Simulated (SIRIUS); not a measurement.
# BaFeO3 (Pm-3m) in SIRIUS: a series of runs, part 2 of 2

SIRIUS 7.12.0. The steps go on from the part before.

### Step 3. Single point, PBEsol+U, collinear spin, ferromagnetic start

File sirius.json:

```json
{
  "control": {
    "processing_unit": "cpu",
    "verbosity": 2,
    "num_bands_to_print": 32,
    "print_forces": true,
    "print_stress": true
  },
  "parameters": {
    "electronic_structure_method": "pseudopotential",
    "xc_functionals": ["XC_GGA_X_PBE_SOL", "XC_GGA_C_PBE_SOL"],
    "gk_cutoff": 9.5,
    "pw_cutoff": 19.0,
    "ngridk": [3, 3, 3],
    "shiftk": [0, 0, 0],
    "smearing": "fermi_dirac",
    "smearing_width": 0.0018374661,
    "num_bands": 32,
    "num_mag_dims": 1,
    "num_dft_iter": 100,
    "energy_tol": 1e-08,
    "density_tol": 1e-06,
    "hubbard_correction": true
  },
  "iterative_solver": {
    "type": "davidson",
    "min_tolerance": 1e-10
  },
  "mixer": {
    "type": "anderson",
    "beta": 0.5,
    "max_history": 8
  },
  "settings": {
    "tol_ne": 1e-10,
    "pseudo_grid_cutoff": 6.5,
    "smooth_initial_mag": true
  },
  "unit_cell": {
    "lattice_vectors": [
      [7.596699020996, 0.0, 0.0],
      [0.0, 7.596699020996, 0.0],
      [0.0, 0.0, 7.596699020996]
    ],
    "atom_coordinate_units": "lattice",
    "atom_types": ["Ba", "Fe", "O"],
    "atom_files": {
      "Ba": "Ba.json",
      "Fe": "Fe.json",
      "O": "O.json"
    },
    "atoms": {
      "Ba": [
        [0.0, 0.0, 0.0, 0.0, 0.0, 0.0]
      ],
      "Fe": [
        [0.5, 0.5, 0.5, 0.0, 0.0, 3.0]
      ],
      "O": [
        [0.5, 0.0, 0.5, 0.0, 0.0, 0.0],
        [0.0, 0.5, 0.5, 0.0, 0.0, 0.0],
        [0.5, 0.5, 0.0, 0.0, 0.0, 0.0]
      ]
    }
  },
  "hubbard": {
    "simplified": true,
    "subspace_method": "full_orthogonalization",
    "local": [
      {
        "atom_type": "Fe",
        "n": 3,
        "l": 2,
        "U": 0.14699729,
        "J": 0.0,
        "total_initial_occupancy": 6
      }
    ]
  }
}
```

Potentials or basis: PseudoDojo 0.4.1 PBE standard (scalar relativistic).

Launch:

```
> upf_to_json Ba.upf
> upf_to_json Fe.upf
> upf_to_json O.upf
> # the labels of the atomic orbitals (3D, 4S, ...) are then added to the .json files where the converter dropped them
> OMP_NUM_THREADS=1 sirius.scf --input=sirius.json --output=out.json --task=0
```

Results (log left out):

| Quantity | Value |
| --- | --- |
| Free energy | -5514.7968 eV |
| Pressure | -7.7 GPa |
| Band gap on the k mesh | none (metal or under the smearing width) |
| Net moment | 4.00 μB per cell |
| Absolute moment | 4.39 μB per cell |

Levels at points of the mesh, in eV from the Fermi level:
Spin up:
| k point | band 21 | band 22 | band 23 | band 24 | band 25 | band 26 | band 27 | band 28 |
| --- | --- | --- | --- | --- | --- | --- | --- | --- |
| (0.00, 0.00, 0.00) | -1.65 | -1.65 | -0.79 | -0.79 | -0.79 | 4.59 | 4.59 | 5.58 |
Spin down:
| k point | band 16 | band 17 | band 18 | band 19 | band 20 | band 21 | band 22 | band 23 | band 24 | band 25 |
| --- | --- | --- | --- | --- | --- | --- | --- | --- | --- | --- |
| (0.00, 0.00, 0.00) | -1.50 | -1.50 | -0.74 | -0.74 | -0.74 | 0.33 | 0.33 | 0.33 | 0.84 | 0.84 |

Eigenvalues of the final occupation matrices:
```tsv
site	spin	trace	eigenvalues
site 1	1	4.81	0.91 0.91 1.00 1.00 1.00
site 1	2	1.03	0.17 0.17 0.17 0.25 0.25
```

Caveat: the k mesh is coarse (spacing up to 0.52 Å⁻¹), so the values aren't converged; this release of the barium file is off; the potentials were made for another functional, which shifts forces and pressure; a cell with one magnetic atom can't hold antiferromagnetic order, which such compounds often take.

### Step 4. Single point, PBEsol+U, collinear spin, ferromagnetic start

Edit sirius.json of step 3 so:

```diff
@@ -40,6 +40,7 @@
     "lattice_vectors": [
-      [7.596699020996, 0.0, 0.0],
-      [0.0, 7.596699020996, 0.0],
-      [0.0, 0.0, 7.596699020996]
+      [1.0, 0.0, 0.0],
+      [0.0, 1.0, 0.0],
+      [0.0, 0.0, 1.0]
     ],
+    "lattice_vectors_scale": 7.596699021,
     "atom_coordinate_units": "lattice",
@@ -73,3 +74,3 @@
         "l": 2,
-        "U": 0.14699729,
+        "U": 0.22049593,
         "J": 0.0,
```

Launch:

```
> upf_to_json Ba.upf
> upf_to_json Fe.upf
> upf_to_json O.upf
> # the labels of the atomic orbitals (3D, 4S, ...) are then added to the .json files where the converter dropped them
> OMP_NUM_THREADS=1 sirius.scf --input=sirius.json --output=out.json --task=0
```

Results (log left out):

```yaml
Free_energy: -5513.8916 eV
Pressure: -5.5 GPa
Band_gap_on_the_k_mesh: none (metal or under the smearing width)
Net_moment: 4.00 μB per cell
Absolute_moment: 4.53 μB per cell
```

Levels at points of the mesh, in eV from the Fermi level:
Spin up:
```
           k point  band 20  band 21  band 22  band 23  band 24  band 25  band 26  band 27  band 28  band 29
(0.00, 0.00, 0.00)    -1.36    -1.36    -1.36    -0.50    -0.50    -0.50     4.82     4.82     5.71     7.73
```
Spin down:
```tsv
k point	band 17	band 18	band 19	band 20	band 21	band 22	band 23	band 24
(0.00, 0.00, 0.00)	-1.33	-0.57	-0.57	-0.57	1.17	1.17	1.17	1.34
```

Eigenvalues of the final occupation matrices:
| site | spin | trace | eigenvalues |
| --- | --- | --- | --- |
| site 1 | 1 | 4.87 | 0.94 0.94 1.00 1.00 1.00 |
| site 1 | 2 | 0.87 | 0.13 0.13 0.13 0.24 0.24 |

Caveat: the k mesh is coarse (spacing up to 0.52 Å⁻¹), so the values aren't converged; this release of the barium file is off; the potentials were made for another functional, which shifts forces and pressure; a cell with one magnetic atom can't hold antiferromagnetic order, which such compounds often take. Spin-orbit coupling is left out, which matters for the levels of Ba.

### Step 5. Single point, PBEsol+U, collinear spin, ferromagnetic start

Edit sirius.json of step 4 so:

```diff
@@ -40,7 +40,6 @@
     "lattice_vectors": [
-      [1.0, 0.0, 0.0],
-      [0.0, 1.0, 0.0],
-      [0.0, 0.0, 1.0]
+      [7.596699020996, 0.0, 0.0],
+      [0.0, 7.596699020996, 0.0],
+      [0.0, 0.0, 7.596699020996]
     ],
-    "lattice_vectors_scale": 7.596699021,
     "atom_coordinate_units": "lattice",
@@ -74,3 +73,3 @@
         "l": 2,
-        "U": 0.22049593,
+        "U": 0.29399458,
         "J": 0.0,
```

Potentials or basis: PseudoDojo 0.4.1 PBE standard (scalar relativistic).

Launch:

```
> upf_to_json Ba.upf
> upf_to_json Fe.upf
> upf_to_json O.upf
> # the labels of the atomic orbitals (3D, 4S, ...) are then added to the .json files where the converter dropped them
> OMP_NUM_THREADS=1 sirius.scf --input=sirius.json --output=out.json --task=0
```

The log of the run:

```text
[info] SIRIUS version : 7.12.0
[info] number of MPI ranks           : 1
[info] MPI grid                      : 1 1
[info] maximum number of OMP threads : 1
[fft] FFT context for density and potential
[fft] =====================================
[fft]   comm size                             : 1
[fft]   plane wave cutoff                     : 19
[fft]   grid size                             : 48 48 48   total : 110592
[fft]   grid limits                           : -23 24   -23 24   -23 24
[fft]   number of G-vectors within the cutoff : 25343
[fft]   local number of G-vectors             : 25343
[fft]   number of G-shells                    : 1322
[fft] FFT context for coarse grid
[fft] =====================================
[... 712 lines left out ...]
[ground_state] atom:    3, force:       0.0000000      0.0000000      0.0000000
[ground_state] atom:    4, force:       0.0000000      0.0000000      0.0000000
[ground_state] ==== contribution from local potential =====
[ground_state] atom:    0, force:       0.0000000      0.0000000      0.0000000
[ground_state] atom:    1, force:       0.0000000      0.0000000      0.0000000
[ground_state] atom:    2, force:       0.0000000      0.0000000      0.0000000
[ground_state] atom:    3, force:       0.0000000      0.0000000      0.0000000
[ground_state] atom:    4, force:       0.0000000      0.0000000      0.0000000
[ground_state] ==== contribution from core density =====
[ground_state] atom:    0, force:       0.0000000      0.0000000      0.0000000
[ground_state] atom:    1, force:       0.0000000      0.0000000      0.0000000
[ground_state] atom:    2, force:       0.0000000      0.0000000      0.0000000
[ground_state] atom:    3, force:       0.0000000      0.0000000      0.0000000
[ground_state] atom:    4, force:       0.0000000      0.0000000      0.0000000
[ground_state] ==== Ewald forces from ions =====
[ground_state] atom:    0, force:       0.0000000      0.0000000      0.0000000
[ground_state] atom:    1, force:       0.0000000      0.0000000      0.0000000
[ground_state] atom:    2, force:       0.0000000      0.0000000      0.0000000
[ground_state] atom:    3, force:       0.0000000      0.0000000      0.0000000
[ground_state] atom:    4, force:       0.0000000      0.0000000      0.0000000
[ground_state] ==== contribution from Hubbard correction =====
[ground_state] atom:    0, force:       0.0000000      0.0000000      0.0000000
[ground_state] atom:    1, force:       0.0000000      0.0000000      0.0000000
[ground_state] atom:    2, force:       0.0000000      0.0000000      0.0000000
[ground_state] atom:    3, force:       0.0000000      0.0000000      0.0000000
[ground_state] atom:    4, force:       0.0000000      0.0000000      0.0000000
[~DFT_ground_state] local op. applied: 10696
[~DFT_ground_state] evp. work count: 1332.25
[~DFT_ground_state] number of iterative solver steps: 314
```

What came out:

| Item | Value |
| --- | --- |
| Free energy | -5513.1299 eV |
| Pressure | -3.3 GPa |
| Band gap on the k mesh | none (metal or under the smearing width) |
| Net moment | 4.00 μB per cell |
| Absolute moment | 4.71 μB per cell |

Levels at points of the mesh, in eV from the Fermi level:
Spin up:
```
           k point  band 21  band 22  band 23  band 24  band 25  band 26  band 27  band 28
(0.00, 0.00, 0.00)    -1.15    -1.15    -0.30    -0.30    -0.30     4.95     4.95     5.76
```
Spin down:
```csv
k point,band 16,band 17,band 18,band 19,band 20,band 21,band 22,band 23,band 24,band 25
"(0.00, 0.00, 0.00)",-1.23,-1.23,-0.47,-0.47,-0.47,1.81,1.81,2.02,2.02,2.02
```

Eigenvalues of the final occupation matrices:
```
  site  spin  trace               eigenvalues
site 1     1   4.91  0.96 0.96 1.00 1.00 1.00
site 1     2   0.74  0.10 0.10 0.10 0.22 0.22
```

Caveat: the k mesh is coarse (spacing up to 0.52 Å⁻¹), so the values aren't converged; this release of the barium file is off; the potentials were made for another functional, which shifts forces and pressure; a cell with one magnetic atom can't hold antiferromagnetic order, which such compounds often take.

### Step 6. Overview

```csv
U,gap on the mesh (eV),pressure (GPa),moment (μB)
Fe d U = 2 eV,none,-10.0,3.93
Fe d U = 4 eV,none,-7.7,4.00
Fe d U = 6 eV,none,-5.5,4.00
Fe d U = 8 eV,none,-3.3,4.00
```

Alike in all rows: task single point; level PBEsol+U; potentials or basis PseudoDojo 0.4.1 PBE standard (scalar relativistic); spin collinear, ferromagnetic start; cell as given; k mesh 3 × 3 × 3; cutoff (eV) 1228; smearing fermi-dirac 0.05 eV; the mesh is coarse, so values aren't converged.

Caveats: all runs use coarse meshes; this release of the barium file is off; the potentials were made for another functional, which shifts forces and pressure; a cell with one magnetic atom can't hold antiferromagnetic order, which such compounds often take.

Absolute energies hang on the potentials; compare differences alone.
